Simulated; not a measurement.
# Al3V: relaxation and properties

Aim: for Al3V, relax cell and atoms, compute bands, density of states and charges and compare with the cell as listed.

Program: an electronic-structure code. Level of theory: DFT PBE, scalar-relativistic, plane waves, PAW. These are calculated values, not measurements.

### Step 1. The starting structure

The structure is tetragonal, space group I4/mmm (No. 139). The conventional cell has a = 3.741 Å, b = 3.741 Å, c = 8.238 Å, α = 90.00°, β = 90.00°, γ = 90.00°. Al (site symmetry 4/mmm) is surrounded by 4 V at 2.65 Å and 8 Al at 2.78 Å. Around Al (site symmetry -4m2) lie 8 Al at 2.65 to 2.78 Å and 4 V at 2.78 Å. V (site symmetry 4/mmm) has 12 Al at 2.65 to 2.78 Å as nearest neighbours.

Coordinates:

```
CELL_PARAMETERS angstrom
-1.87071 1.87071 4.11899
1.87071 -1.87071 4.11899
1.87071 1.87071 -4.11899
ATOMIC_POSITIONS crystal
Al 0.50000 0.50000 0.00000
Al 0.75000 0.25000 0.50000
Al 0.25000 0.75000 0.50000
V 0.00000 0.00000 0.00000
```

Source of the structure: the Materials Project (structure only).

### Step 2. Quick check of gap, pressure and forces

input.yaml

```yaml
crystal:
  lattice:
    - [-1.8707112942, 1.8707112942, 4.1189881939]
    - [1.8707112942, -1.8707112942, 4.1189881939]
    - [1.8707112942, 1.8707112942, -4.1189881939]
  atoms:
    - { symbol: Al, position: [0.5, 0.5, 0.0] }
    - { symbol: Al, position: [0.75, 0.25, 0.5] }
    - { symbol: Al, position: [0.25, 0.75, 0.5] }
    - { symbol: V, position: [0.0, 0.0, 0.0], spin: 2.0 }
basis:
  ecutwfc: 420
kpoints:
  mp_grid: { grid: [6, 6, 6] }
hamiltonian:
  xc: pbe
scf:
  occupations: { method: gaussian, width: 0.1 }
  lower_state_search: "off"
output:
  forces: true
  stress: true
  eigenvalues: true
  populations: true
magnetization:
  spin_polarized: true
```

Started as:

```
$ dft run input.yaml --threads 1 --pin off --max-ram 2560MiB --backend cpu --events-out ev --progress --plain --runs-dir out
```

Standard output, shortened:

```text
Warning: RAYON_NUM_THREADS=1 ignored (pool sized by the plan → 1); use --threads N
[...]
Pseudopotentials: kind: paw
Pseudopotential: Al, paw, valence charge 3, recommended cutoff 420 eV (normal), Al.paw
Pseudopotential: V, paw, valence charge 13, recommended cutoff 420 eV (normal), V.paw
Functional definition: PBE
[...]
Crystal: 4 atoms, lattice volume = 57.659 Å³
Basis set: ecut = 420 eV, 1097 PW (Γ), exchange–correlation on 72×72×72 points (8 copies of the dense FFT grid, shifted against one another)
Bands: 16, of which v1, the nominal top of the filled ones, is band 11 counted from 1 (10 counted from 0)
Symmetry: 16 space group operations
Space group: I4/mmm (ITA 139), of the structure as read, at distance tolerance 3.9e-5 Å
Magnetic group: BNS 139.531 (UNI 1191), of the structure as read, at distance tolerance 3.9e-5 Å
k-points: 30 of 216
[...]
WARN: the starting moments were not kept: the SCF closed with an absolute magnetisation of 1.7e-6 μB, where they sum to 2 μB in size (1 site). That is at most 0.1 of that sum. Measured as dr2_m measures the in/out step, that magnetisation stands 1.1e-12 eV from none, at or under the [...]
--- Forces (eV/Å), atoms counted from 1 ---
  atom   1  Al    -0.00000000     0.00000000     0.00000000
  atom   2  Al     0.00000000     0.00000000     0.00000000
  atom   3  Al     0.00000000     0.00000000     0.00000000
  atom   4  V     -0.00000000     0.00000000     0.00000000
[...]
--- Stress (GPa, compression-positive) ---
        2.820524       0.000000       0.000000
        0.000000       2.820524      -0.000000
        0.000000      -0.000000       2.970134
  P = ⅓ Tr σ = 2.8704 GPa (28.704 kbar)
--- Band table (eV; the first three rows and the last of 60) ---
  k-point 0 ↑: bands = ["-53.1148", "-27.0502", "-27.0502", "-26.8701", "-0.0979", "7.6742", "7.8320", "8.7529", "9.0361", "9.0361", "10.7615", "12.1813", "12.1813", "12.6273", "13.5292", "14.0058"]
[...]
--- Löwdin populations: 4 sites ---
  site symbol       q [e]    m [muB]
     0     Al      3.0471    -0.0000
     1     Al      3.1041    -0.0000
     2     Al      3.1041    -0.0000
     3      V     12.5689     0.0000
  spilling = 0.007994 (of n_electrons = 22.000000)
```

It took 7.6 s on 1 thread of Arm Neoverse V2, shared host; peak memory 0.36 GiB.

Site by site:

| atom | Löwdin electrons |
| --- | --- |
| Al1 | 3.05 |
| Al2 | 3.10 |
| Al3 | 3.10 |
| V4 | 12.57 |

The Löwdin counts miss 0.18 of the 22 electrons, which the atomic orbitals do not span, so they are no charges.

Read-out: pressure 2.9 GPa, largest force 0.00 eV/Å, gap on this mesh none (metal). The gap decides the next run's mesh: 16×16×16 points.

### Step 3. Relaxing cell and atoms

input.yaml

```yaml
crystal:
  lattice:
    - [-1.8707112942, 1.8707112942, 4.1189881939]
    - [1.8707112942, -1.8707112942, 4.1189881939]
    - [1.8707112942, 1.8707112942, -4.1189881939]
  atoms:
    - { symbol: Al, position: [0.5, 0.5, 0.0] }
    - { symbol: Al, position: [0.75, 0.25, 0.5] }
    - { symbol: Al, position: [0.25, 0.75, 0.5] }
    - { symbol: V, position: [0.0, 0.0, 0.0] }
basis:
  ecutwfc: 420
kpoints:
  mp_grid: { grid: [16, 16, 16] }
hamiltonian:
  xc: pbe
scf:
  occupations: { method: gaussian, width: 0.1 }
output:
  forces: true
  stress: true
  eigenvalues: true
relax:
  adjacent_minimum: "off"
  f_tol: 0.005
  max_steps: 80
  cell: { stress_tol: 0.05 }
```

Started as:

```
$ dft run input.yaml --threads 1 --pin off --max-ram 2560MiB --backend cpu --events-out ev --progress --plain --runs-dir out
```

Standard output:

```text
Warning: RAYON_NUM_THREADS=1 ignored (pool sized by the plan → 1); use --threads N
Engine: dft, aarch64-unknown-linux-gnu
[... 4 set-up lines as earlier in the session ...]
  parameter kappa = 0.804
  parameter beta = 0.06672455060314922
  exchange = pbe_x(kappa = kappa, mu = beta*pi^2/3)
  correlation = pbe_c(beta = beta)
Crystal: 4 atoms, lattice volume = 57.659 Å³
Basis set: ecut = 420 eV, 1097 PW (Γ), exchange–correlation on 72×72×72 points (8 copies of the dense FFT grid, shifted against one another)
Bands: 15, of which v1, the nominal top of the filled ones, is band 11 counted from 1 (10 counted from 0)
[... 2 set-up lines as earlier in the session ...]
k-points: 349 of 4096
Non-local potential: Al, projectors of the file, l = 0: 2, l = 1: 2, l = 2: 1
Non-local potential: V, projectors of the file, l = 0: 3, l = 1: 2, l = 2: 3, l = 3: 1
PAW form: soft (Blöchl's): semilocal exchange-correlation on the pseudo side does not see the compensation charge
PAW one-centre angular grid: Al, 110 points (default); XC on 64 Gauss nodes
PAW one-centre angular grid: V, 590 points (default); XC on 64 Gauss nodes
Initial density: superposition of atomic densities (neutral atoms: chi_scale 0, normalization atom), corrected by the library's trained network
Initial wavefunctions: pseudopotential atomic-orbital guess
Functional: x = pbe(κ = 0.804, μ = 0.2195149727645171), c = pbe(β = 0.06672455060314922)
SCF iter   1: F=—  HF=-4526.050037 eV  |F-HF|=—  |Δ(HF+E_count)|=         —  Δρ=6.50e-3  dr2=3.18e-2  ethr=1.77e-3  ⟨swp⟩=5.4  Hψ=28642  notcnv=0
preconditioner: auto → Kerker (q_TF=auto, 2.324 Å⁻¹)  [metal: Δε(μ)=0.011 eV  Ē_g=5.399 eV  σ=0.100 eV  W_gap=0.06  n_scr=10 (ndim 8)  ℏωp=18.3 eV  f_vac=0.000  D(μ)=0.82/eV (n_scr^D=2)]
SCF iter   2: F=—  HF=-4526.047709 eV  |F-HF|=—  |Δ(HF+E_count)|=   2.33e-3  Δρ=2.26e-3  dr2=3.74e-3  ethr=1.44e-4  ⟨swp⟩=1.0  Hψ=8027  notcnv=0
SCF iter   3: F=—  HF=-4526.047373 eV  |F-HF|=—  |Δ(HF+E_count)|=   3.36e-4  Δρ=5.07e-4  dr2=1.89e-4  ethr=1.70e-5  ⟨swp⟩=1.9  Hψ=5797  notcnv=0
SCF iter   4: F=—  HF=-4526.047353 eV  |F-HF|=—  |Δ(HF+E_count)|=   2.06e-5  Δρ=1.31e-4  dr2=1.35e-5  ethr=8.61e-7  ⟨swp⟩=2.1  Hψ=7225  notcnv=0
SCF iter   5: F=—  HF=-4526.047350 eV  |F-HF|=—  |Δ(HF+E_count)|=   2.66e-6  Δρ=1.81e-5  dr2=2.63e-7  ethr=6.12e-8  ⟨swp⟩=2.1  Hψ=6937  notcnv=0
SCF iter   6: F=-4526.047350 eV  HF=-4526.047350 eV  |F-HF|=3.71e-9  |Δ(HF+E_count)|=   1.97e-8  Δρ=3.51e-6  dr2=6.12e-9  ethr=4.55e-10  ⟨swp⟩=4.7  Hψ=20364  notcnv=0
SCF 1 converged in 6 iterations: F = -4526.047350 eV  dr2 = 6.12e-9
relax step   1: F+E_penalty+E_count = -4526.04735000 eV  Δ(F+E_penalty+E_count) = +0.000e0 eV  max|allowed force component| = 6.939e-18 eV/Å  Δτ_max = 0.0000 Å  P = +2.884 GPa  Ω = 57.659 Å³  (6 SCF iters, dr2 threshold 1.00e-7 eV, accepted)
Crystal: 4 atoms, lattice volume = 59.127 Å³
Basis set: ecut = 420 eV, 1177 PW (Γ), exchange–correlation on 72×72×72 points (8 copies of the dense FFT grid, shifted against one another)
Initial density: handed on by an earlier stage of this run
Initial wavefunctions: those handed on with the density
iter 1 solved again at ethr=3.99e-6 eV; its pass at ethr=3.10e-3 eV (dr2=8.78e-4 eV) is discarded
SCF iter   1: F=—  HF=-4526.058453 eV  |F-HF|=—  |Δ(HF+E_count)|=         —  Δρ=1.17e-3  dr2=8.51e-4  ethr=3.99e-6  ⟨swp⟩=1.2  Hψ=32222  notcnv=0
preconditioner: auto → Kerker (q_TF=auto, 2.314 Å⁻¹)  [metal: Δε(μ)=0.007 eV  Ē_g=5.324 eV  σ=0.100 eV  W_gap=0.04  n_scr=10 (ndim 8)  ℏωp=18.1 eV  f_vac=0.000  D(μ)=0.86/eV (n_scr^D=2)]
SCF iter   2: F=—  HF=-4526.058110 eV  |F-HF|=—  |Δ(HF+E_count)|=   3.43e-4  Δρ=7.09e-4  dr2=3.91e-4  ethr=3.87e-6  ⟨swp⟩=1.0  Hψ=5235  notcnv=0
SCF iter   3: F=—  HF=-4526.057932 eV  |F-HF|=—  |Δ(HF+E_count)|=   1.78e-4  Δρ=1.55e-4  dr2=1.69e-5  ethr=1.78e-6  ⟨swp⟩=2.2  Hψ=7728  notcnv=0
SCF iter   4: F=—  HF=-4526.057924 eV  |F-HF|=—  |Δ(HF+E_count)|=   7.37e-6  Δρ=3.17e-5  dr2=5.33e-7  ethr=7.70e-8  ⟨swp⟩=2.8  Hψ=8701  notcnv=0
iter 5 did not close the SCF: its close was put off for the readings that it lacked (scf_convergence_deferred on its scf_iter line)
SCF iter   5: F=-4526.057924 eV  HF=-4526.057924 eV  |F-HF|=1.36e-7  |Δ(HF+E_count)|=   2.18e-7  Δρ=1.43e-5  dr2=1.49e-7  ethr=2.42e-9  ⟨swp⟩=2.4  Hψ=8925  notcnv=0
SCF iter   6: F=-4526.057924 eV  HF=-4526.057924 eV  |F-HF|=1.95e-9  |Δ(HF+E_count)|=   2.12e-8  Δρ=2.64e-6  dr2=2.68e-9  ethr=6.80e-10  ⟨swp⟩=2.0  Hψ=15800  notcnv=0
SCF 2 converged in 6 iterations: F = -4526.057924 eV  dr2 = 2.68e-9
relax step   2: F+E_penalty+E_count = -4526.05792409 eV  Δ(F+E_penalty+E_count) = -1.057e-2 eV  max|allowed force component| = 4.337e-18 eV/Å  Δτ_max = 0.0000 Å  P = -0.286 GPa  Ω = 59.127 Å³  energy of the carried Pulay correction = -6.997e-4 eV  (6 SCF iters, dr2 threshold 4.00e-7 eV, accepted)
Crystal: 4 atoms, lattice volume = 58.993 Å³
Basis set: ecut = 420 eV, 1161 PW (Γ), exchange–correlation on 72×72×72 points (8 copies of the dense FFT grid, shifted against one another)
iter 1 solved again at ethr=3.18e-7 eV; its pass at ethr=3.10e-3 eV (dr2=6.99e-5 eV) is discarded
SCF iter   1: F=—  HF=-4526.058505 eV  |F-HF|=—  |Δ(HF+E_count)|=         —  Δρ=3.75e-4  dr2=7.83e-5  ethr=3.18e-7  ⟨swp⟩=2.0  Hψ=31308  notcnv=0
preconditioner: auto → Kerker (q_TF=auto, 2.315 Å⁻¹)  [metal: Δε(μ)=0.012 eV  Ē_g=5.333 eV  σ=0.100 eV  W_gap=0.07  n_scr=10 (ndim 8)  ℏωp=18.1 eV  f_vac=0.000  D(μ)=0.85/eV (n_scr^D=2)]
SCF iter   2: F=—  HF=-4526.058492 eV  |F-HF|=—  |Δ(HF+E_count)|=   1.27e-5  Δρ=1.75e-4  dr2=1.93e-5  ethr=3.18e-7  ⟨swp⟩=1.1  Hψ=5315  notcnv=0
SCF iter   3: F=—  HF=-4526.058487 eV  |F-HF|=—  |Δ(HF+E_count)|=   5.53e-6  Δρ=4.29e-5  dr2=1.50e-6  ethr=8.77e-8  ⟨swp⟩=2.1  Hψ=7536  notcnv=0
iter 4 did not close the SCF: its close was put off for the readings that it lacked (scf_convergence_deferred on its scf_iter line)
SCF iter   4: F=-4526.058486 eV  HF=-4526.058486 eV  |F-HF|=6.39e-8  |Δ(HF+E_count)|=   4.48e-7  Δρ=9.43e-6  dr2=7.06e-8  ethr=6.83e-9  ⟨swp⟩=2.2  Hψ=7451  notcnv=0
iter 5 did not close the SCF: its close was put off for the readings that it lacked (scf_convergence_deferred on its scf_iter line)
SCF iter   5: F=-4526.058486 eV  HF=-4526.058486 eV  |F-HF|=1.60e-9  |Δ(HF+E_count)|=   1.56e-8  Δρ=2.61e-6  dr2=3.09e-9  ethr=3.21e-10  ⟨swp⟩=2.4  Hψ=7358  notcnv=0
SCF iter   6: F=-4526.058486 eV  HF=-4526.058486 eV  |F-HF|=3.07e-10  |Δ(HF+E_count)|=  7.01e-10  Δρ=7.61e-7  dr2=3.73e-10  ethr=1.40e-11  ⟨swp⟩=1.0  Hψ=15366  notcnv=0
SCF 3 converged in 6 iterations: F = -4526.058486 eV  dr2 = 3.73e-10
relax step   3: F+E_penalty+E_count = -4526.05848606 eV  Δ(F+E_penalty+E_count) = -5.620e-4 eV  max|allowed force component| = 1.388e-17 eV/Å  Δτ_max = 0.0000 Å  P = -0.022 GPa  Ω = 58.993 Å³  energy of the carried Pulay correction = -6.260e-4 eV  (6 SCF iters, dr2 threshold 4.00e-7 eV, accepted)
Initial wavefunctions: pseudopotential atomic-orbital guess (no wavefunctions were taken with the density)
iter 1 solved again at ethr=1.51e-7 eV; its pass at ethr=3.10e-3 eV (dr2=3.33e-5 eV) is discarded
SCF iter   1: F=—  HF=-4526.059176 eV  |F-HF|=—  |Δ(HF+E_count)|=         —  Δρ=7.19e-5  dr2=1.20e-7  ethr=1.51e-7  ⟨swp⟩=2.6  Hψ=41110  notcnv=0
preconditioner: auto → Kerker (q_TF=auto, 2.315 Å⁻¹)  [metal: Δε(μ)=0.014 eV  Ē_g=5.332 eV  σ=0.100 eV  W_gap=0.08  n_scr=10 (ndim 8)  ℏωp=18.1 eV  f_vac=0.000  D(μ)=0.85/eV (n_scr^D=2)]
SCF iter   2: F=—  HF=-4526.059183 eV  |F-HF|=—  |Δ(HF+E_count)|=   7.27e-6  Δρ=3.65e-5  dr2=2.72e-8  ethr=5.47e-10  ⟨swp⟩=2.4  Hψ=8386  notcnv=0
SCF iter   3: F=—  HF=-4526.059185 eV  |F-HF|=—  |Δ(HF+E_count)|=   1.24e-6  Δρ=3.43e-6  dr2=3.73e-10  ethr=1.24e-10  ⟨swp⟩=2.0  Hψ=8870  notcnv=0
iter 4 did not close the SCF: its close was put off for the readings that it lacked (scf_convergence_deferred on its scf_iter line)
SCF iter   4: F=-4526.059185 eV  HF=-4526.059185 eV  |F-HF|=2.46e-11  |Δ(HF+E_count)|=   1.00e-8  Δρ=2.44e-7  dr2=1.55e-11  ethr=1.70e-12  ⟨swp⟩=2.0  Hψ=7757  notcnv=0
iter 5 did not close the SCF: its close was put off for the readings that it lacked (scf_convergence_deferred on its scf_iter line)
SCF iter   5: F=-4526.059185 eV  HF=-4526.059185 eV  |F-HF|=0.00e0  |Δ(HF+E_count)|=  2.46e-11  Δρ=6.57e-8  dr2=2.04e-12  ethr=1.00e-12  ⟨swp⟩=1.0  Hψ=5235  notcnv=0
iter 6 did not close the SCF: its close was put off for the readings that it lacked (scf_convergence_deferred on its scf_iter line)
SCF iter   6: F=-4526.059185 eV  HF=-4526.059185 eV  |F-HF|=9.09e-13  |Δ(HF+E_count)|=    0.00e0  Δρ=1.94e-8  dr2=3.02e-13  ethr=1.00e-12  ⟨swp⟩=1.0  Hψ=5235  notcnv=0
iter 7 did not close the SCF: its close was put off for the readings that it lacked (scf_convergence_deferred on its scf_iter line)
SCF iter   7: F=-4526.059185 eV  HF=-4526.059185 eV  |F-HF|=9.09e-13  |Δ(HF+E_count)|=    0.00e0  Δρ=6.45e-9  dr2=2.37e-14  ethr=1.00e-12  ⟨swp⟩=1.0  Hψ=5235  notcnv=0
SCF iter   8: F=-4526.059185 eV  HF=-4526.059185 eV  |F-HF|=0.00e0  |Δ(HF+E_count)|=    0.00e0  Δρ=1.09e-9  dr2=7.19e-16  ethr=1.00e-12  ⟨swp⟩=1.0  Hψ=11866  notcnv=0
SCF 4 converged in 8 iterations: F = -4526.059185 eV  dr2 = 7.19e-16
relax step   4: F+E_penalty+E_count = -4526.05918456 eV  Δ(F+E_penalty+E_count) = -6.985e-4 eV  max|allowed force component| = 1.735e-17 eV/Å  Δτ_max = 0.0000 Å  P = -0.004 GPa  Ω = 58.993 Å³  stress off target by 3.21e-2 GPa  SCF on the basis re-selected at this cell (its energy is not comparable with the rows above)  (8 SCF iters)
basis re-selected at this cell: Δ(F+E_penalty+E_count) = -6.985e-4 eV, ΔP = +0.019 GPa vs the last step (what re-selecting the basis moved, of the pressure what is left beyond the Pulay correction that the steps carried, after the strain that the cell walked since its last selection, with what the two solves' SCF thresholds leave and, on support functions, any second-order correction that the steps lacked; it is no measure of the basis error at this ecutwfc). This SCF's stress stands 3.21e-2 GPa from its target on what of the cell is left free (relax.cell.stress_tol is 5.00e-2 GPa) and its largest allowed force component is 1.73e-17 eV/Å (relax.f_tol is 5.00e-3 eV/Å): within both
SCF converged after 8 iterations
Free energy (F): -4526.059185 eV
Harris-Foulkes:  -4526.059185 eV  (|F-HF|=0.00e0)
Internal energy: -4526.054915 eV  (E = F + TS)
E sigma→0 (E₀):  -4526.057050 eV
Entropy (-TS):   -0.004269 eV (-1.067 meV/atom)
Fermi energy:    10.500531 eV
--- Per-component energies (eV) ---
  E_band       = -174.761200
  E_kinetic    = 408.240871
  E_local      = -1522.847475  (includes V_loc(G=0)·N_el)
  E_nonlocal   = -12.954763
  E_hartree    = 708.982253
  E_xc         = -251.038381
  E_vxc        = -254.022682  (∫ρ·V_xc dr)
  E_paw        = -2516.544035  (= ΣΔE_a)
  E_vpaw       = -211.141918  (= ΣTr[D̂ρ^β])
  E_aug_tail   = 0.000260  (compensation charges beyond the density's cutoff)
  E_ewald      = -1339.893646
  E_smearing   = -0.004269  (= −TS)
  E_closure    = -0.000000  (closes the sum)
  Σ components = -4526.059185   (vs F -4526.059185, Δ=0.00e0)
--- Forces (eV/Å), atoms counted from 1 ---
  atom   1  Al     0.00000000    -0.00000000     0.00000000
  atom   2  Al     0.00000000    -0.00000000     0.00000000
  atom   3  Al    -0.00000000    -0.00000000    -0.00000000
  atom   4  V     -0.00000000     0.00000000    -0.00000000
  max |Σ_I F_I| component: 4.51e-17 eV/Å
--- Stress (GPa, compression-positive) ---
       -0.021728       0.000000       0.000000
        0.000000      -0.021728       0.000000
        0.000000      -0.000000       0.032071
  P = ⅓ Tr σ = -0.0038 GPa (-0.038 kbar)
--- Band table (eV; the first three rows and the last of 349) ---
  k-point 0: bands = ["-53.4423", "-27.3723", "-27.3723", "-27.1929", "-0.2504", "7.4113", "7.5724", "8.5301", "8.7901", "8.7901", "10.4764", "11.8706", "11.8706", "12.3490", "13.0977"]
  k-point 1: bands = ["-53.4422", "-27.3729", "-27.3728", "-27.1928", "-0.1670", "7.4791", "7.5046", "8.4508", "8.5729", "8.8264", "10.2224", "11.8619", "11.9046", "12.0595", "13.0289"]
  k-point 2: bands = ["-53.4421", "-27.3747", "-27.3743", "-27.1926", "0.0818", "7.3298", "7.6716", "8.0595", "8.2493", "8.8977", "9.5940", "11.7230", "11.8743", "11.9570", "12.9740"]
  k-point 348: bands = ["-53.4422", "-27.3724", "-27.3724", "-27.1945", "1.5021", "2.3446", "7.9966", "9.1680", "9.1680", "9.7269", "10.4591", "10.4591", "10.5824", "12.9636", "14.7276"]
--- Relaxed structure (3 steps of the walk, 3 accepted, 1 SCFs on fresh bases) ---
  F+E_penalty+E_count = -4526.05918456 eV   max|allowed force component| = 1.735e-17 eV/Å   (the final SCF, on the basis selected at the relaxed cell)
  cell:  # Å, volume = 58.9926 Å³
    - [-1.8839922422330977, 1.8839922422330977, 4.155082088693807]
    - [1.8839922422330977, -1.8839922422330977, 4.155082088693807]
    - [1.8839922422330977, 1.8839922422330977, -4.155082088693807]
  atoms:
    - { symbol: Al, position: [0.5, 0.5, -2.019232351551623e-34] }
    - { symbol: Al, position: [0.75, 0.24999999999999997, 0.4999999999999999] }
    - { symbol: Al, position: [0.24999999999999997, 0.75, 0.4999999999999999] }
    - { symbol: V, position: [1.4469577373147855e-34, -6.090610229372285e-35, -1.967544603331634e-34] }
```

It took 69 s on 1 thread of Arm Neoverse V2, shared host; peak memory 0.57 GiB.

Step by step:

```
step  energy from step 1 (eV/cell)  largest force component (eV/Å)  pressure (GPa)  volume (Å³)
   1                        0.0000                          0.0000            2.88        57.66
   2                       -0.0106                          0.0000           -0.29        59.13
   3                       -0.0111                          0.0000           -0.02        58.99
   4                       -0.0118                          0.0000            0.00        58.99
```

Step 1 is the start. Step 4 repeats the geometry before it on a plane-wave basis chosen anew for that cell, so its energy need not be comparable with the rows above.

Lengths and angles in the start's conventional setting:

|  | before | after | change |
| --- | --- | --- | --- |
| a (Å) | 3.741 | 3.768 | +0.7 % |
| b (Å) | 3.741 | 3.768 | +0.7 % |
| c (Å) | 8.238 | 8.310 | +0.9 % |
| volume (Å³/atom) | 14.41 | 14.75 | +2.3 % |
| shortest distance (Å) | 2.646 | 2.664 | +0.7 % |
| space group (0.01 Å) | I4/mmm | I4/mmm | same |

The run keeps the 16 symmetry operations of the start, so it could not have lowered the symmetry.

### Step 4. Changed: mp_grid.grid [11, 11, 11], spin_polarized true

input.yaml

```yaml
crystal:
  lattice:
    - [-1.8839922422, 1.8839922422, 4.1550820887]
    - [1.8839922422, -1.8839922422, 4.1550820887]
    - [1.8839922422, 1.8839922422, -4.1550820887]
  atoms:
    - { symbol: Al, position: [0.5, 0.5, 0.0] }
    - { symbol: Al, position: [0.75, 0.25, 0.5] }
    - { symbol: Al, position: [0.25, 0.75, 0.5] }
    - { symbol: V, position: [0.0, 0.0, 0.0] }
basis:
  ecutwfc: 420
kpoints:
  mp_grid: { grid: [11, 11, 11] }
hamiltonian:
  xc: pbe
scf:
  occupations: { method: gaussian, width: 0.1 }
output:
  forces: true
  eigenvalues: true
  stress: true
magnetization:
  spin_polarized: true
```

Started as:

```
$ dft run input.yaml --threads 1 --pin off --max-ram 2560MiB --backend cpu --events-out ev --progress --plain --runs-dir out
```

Standard output, shortened:

```text
Warning: RAYON_NUM_THREADS=1 ignored (pool sized by the plan → 1); use --threads N
band count auto-derived: 17 (N_el = 22.0; filled up to band 11; 15 by the electrons, moments and atoms)
[...]
[... 4 set-up lines as earlier in the session ...]
[...]
Crystal: 4 atoms, lattice volume = 58.993 Å³
[...]
  atom   4  V      0.00000000     0.00000000     0.00000000
[...]
--- Stress (GPa, compression-positive) ---
       -0.024684      -0.000000       0.000000
       -0.000000      -0.024684       0.000000
        0.000000      -0.000000       0.033350
  P = ⅓ Tr σ = -0.0053 GPa (-0.053 kbar)
--- Band table (eV; the first three rows and the last of 252) ---
  k-point 0 ↑: bands = ["-53.4421", "-27.3724", "-27.3724", "-27.1922", "-0.2504", "7.4113", "7.5724", "8.5299", "8.7903", "8.7903", "10.4762", "11.8703", "11.8703", "12.3493", "13.0978", "13.6045", "13.6256"]
[...]
```

It took 15 s on 1 thread of Arm Neoverse V2, shared host; peak memory 0.48 GiB.

| run | ending | energy change | pressure (GPa) | gap (eV) | force (eV/Å) | cycles | time |
| --- | --- | --- | --- | --- | --- | --- | --- |
| step 3 | converged | 0 | 0.0 | 0.00 | 0.00 | - | 69 s |
| variant | converged | 0.0 meV/atom | 0.0 | 0.00 | 0.00 | 13 | 15 s |


(Continued in part 2 of 2.)
